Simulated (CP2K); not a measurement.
The system is CoO.

```
CELL_PARAMETERS angstrom
3.01440 0.00000 0.00000
1.50720 2.61054 0.00000
1.50720 0.87018 2.46124
ATOMIC_POSITIONS crystal
Co 0.00000 0.00000 0.00000
O 0.50000 0.50000 0.50000
```

Base run:

- Program: CP2K 2026.2
- Functional: PBE
- Potentials or basis: POTENTIAL_UZH Co GTH-PBE-q17, O GTH-PBE-q6; TZVP-MOLOPT-PBE-GTH basis
- Density cutoff: 11565 eV
- k mesh: 11 × 11 × 11
- Occupations: fermi-dirac, width 0.01 eV
- Spin: collinear spin, ferromagnetic start
- Starting moments: [2.0, 0.0] μB

Its results: pressure -0.5 GPa; site moments Co +2.74; O +0.26 μB.

Problem. The run is repeated on the same cell with these changes: functional from PBE to PBEsol; occupations from fermi-dirac, width 0.01 eV to fermi-dirac, width 0.1 eV. What comes out?

Solution. Pressure -8.8 GPa; site moments Co +2.71; O +0.27 μB.

Caveats: the basis of atomic orbitals isn't converged, which shifts pressures, moduli and gaps; a cell with one magnetic atom can't hold antiferromagnetic order, which such compounds often take; the potentials were made for another functional, which shifts forces and pressure (some runs).

Wall times with 2 atoms in the input: PBEsol band structure, 2.8 min; PBE band structure, 2.8 min. They ran on 2 threads of Arm Neoverse V2. Launch command: `OMP_NUM_THREADS=2 cp2k.psmp -i coo_bands.inp -o coo_bands.out`. This isn't a like-for-like benchmark. The hosts were shared, so the times are rough.
